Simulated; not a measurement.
LaSi3Ir:

```xyz
5
Lattice="-2.1390 2.1390 4.9150 2.1390 -2.1390 4.9150 2.1390 2.1390 -4.9150" Properties=species:S:1:pos:R:3 pbc="T T T"
Ir    0.0000    0.0000    6.4416
La    0.0000    0.0000    0.0000
Si    0.0000    0.0000    4.0421
Si    2.1390    0.0000    2.5705
Si    0.0000    2.1390    2.5705
```

```yaml
Program: an electronic-structure code
Task: relaxation of cell and atoms
Functional: PBEsol
Potentials_or_basis: built-in PAW
Cutoff: "420 eV (not typed: the program's choice for these potentials)"
k_mesh: 9 × 9 × 9
Occupations: fermi-dirac, width 0.05 eV
Spin: no spin polarisation
```

At the start: volume 17.99 Å³/atom.

How do energy, volume and symmetry change on relaxing?

It ends after 6 steps and the volume is 17.77 Å³/atom (-1.2 %); space group I4mm (No. 107, to 0.05 Å).

The path:
```tsv
step	energy change (eV)	largest force (eV/Å)	volume (Å³)
1	0.0000	0.3094	89.95
2	-0.0090	0.1125	88.40
3	-0.0105	0.0307	88.77
4	-0.0107	0.0115	88.85
5	-0.0107	0.0023	88.83
6	-0.0105	0.0023	88.83
```

Final structure:
```
CELL_PARAMETERS angstrom
-2.12748 2.12748 4.90638
2.12748 -2.12748 4.90638
2.12748 2.12748 -4.90638
ATOMIC_POSITIONS crystal
Ir 0.65364 0.65364 0.00000
La 0.99891 0.99891 0.00000
Si 0.41235 0.41235 0.00000
Si 0.26230 0.76230 0.50000
Si 0.76230 0.26230 0.50000
```

Caveat: the plane-wave basis is chosen anew once the cell has moved, so the energies of steps on either side of that aren't comparable; the PAW data sets come from PBE, with cores solved anew for the run's functional, which leaves a small shift of forces and pressure.

Time and hardware: the PBEsol cell relaxation behind this (5 atoms in its input) took 75 s on 2 threads of Arm Neoverse V1, with a peak memory of 0.48 GiB. Command: `dft run input.yaml --threads 2 --pin off --max-ram 5632MiB --backend cpu --events-out ev --progress --plain --runs-dir out`. The host was shared, and the program was a development build.
